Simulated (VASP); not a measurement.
SnPd3 (Atokite): equation of state with PBE

SnPd3 (Atokite):

```
CELL_PARAMETERS angstrom
3.96700 0.00000 0.00000
0.00000 3.96700 0.00000
0.00000 0.00000 3.96700
ATOMIC_POSITIONS crystal
Sn 0.00000 0.00000 0.00000
Pd 0.50000 0.00000 0.50000
Pd 0.00000 0.50000 0.50000
Pd 0.50000 0.50000 0.00000
```

```yaml
Program: VASP 6.6.1
Task: equation of state
Functional: PBE
Potentials_or_basis: VASP PAW PBE potentials, release 64 (Sn_d, Pd)
Cutoff: 520 eV
k_mesh: 7 × 7 × 7
Occupations: fermi-dirac, width 0.05 eV
Spin: no spin polarisation
```

```json
{
  "Equilibrium volume": "16.48 Å³/atom (rough: see the caveat)",
  "Bulk modulus": "150 GPa (rough)"
}
```

Energy against volume, from the lowest point:
```
volume (Å³/atom)  energy (meV/atom)
          14.671             119.01
          14.983              77.83
          15.295              46.55
          15.607              24.10
          15.919               9.43
          16.232               1.67
          16.544               0.00
```

All runs of the series together: 3.4 min on 1 thread of Intel(R) Xeon(R) Platinum 8488C (Sapphire Rapids) (shared host).

Caveat: the minimum lies near or beyond the end of the volumes run.
